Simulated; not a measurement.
MgSc: what symmetry allows forces and stress to be

```
CELL_PARAMETERS angstrom
3.57588 0.00000 0.00000
0.00000 3.57588 0.00000
0.00000 0.00000 3.62983
ATOMIC_POSITIONS crystal
Mg 0.00000 0.00000 0.97219
Sc 0.50000 0.50000 0.52781
```

Method: DFT PBE, scalar-relativistic, plane waves, PAW.

Plane waves to 420 eV, a k mesh through Γ of 10×10×10 on the computed 2-atom cell and Gaussian smearing (0.10 eV); no spin polarisation.

This distorted cell has space group P4mm, with 8 operations.

Question: Without a calculation: in which directions can each atom feel a force?

Answer: A force must be left unchanged by every operation that keeps its atom in place, so it lies in the space that those operations leave fixed. Atoms that the group maps onto each other feel forces of one size.
```csv
atom,site symmetry,operations at the site,equivalent to atom,allowed force (Cartesian)
Mg1,4mm,8,1,"along (0.00, 0.00, 1.00)"
Sc2,4mm,8,2,"along (0.00, 0.00, 1.00)"
```

That leaves 2 independent force components of 6, tied by 1 condition that the forces sum to zero, so 1 remains. A relaxation in this cell that keeps the symmetry moves the atoms in these directions alone.

Question: And the stress tensor?

Answer: It must be invariant under the point group, which leaves 2 independent components: yz, xz, xy vanish; xx = yy.

Question: Do the computed values obey this?

Answer: Yes. Forces (eV/Å):
```
Mg1  0.000  0.000  0.786
Sc2  0.000  0.000 -0.786
```

Stress (GPa, compression positive, xx yy zz yz xz xy): 1.10 1.10 0.07 0.00 0.00 0.00. The program imposes the same operations on density, forces and stress, so this confirms the analysis and is no independent test of the calculation.

Run time: the PBE single point behind this (2 atoms in its input) took 5.2 s of wall time on one thread (processor not recorded). The program was a development build.
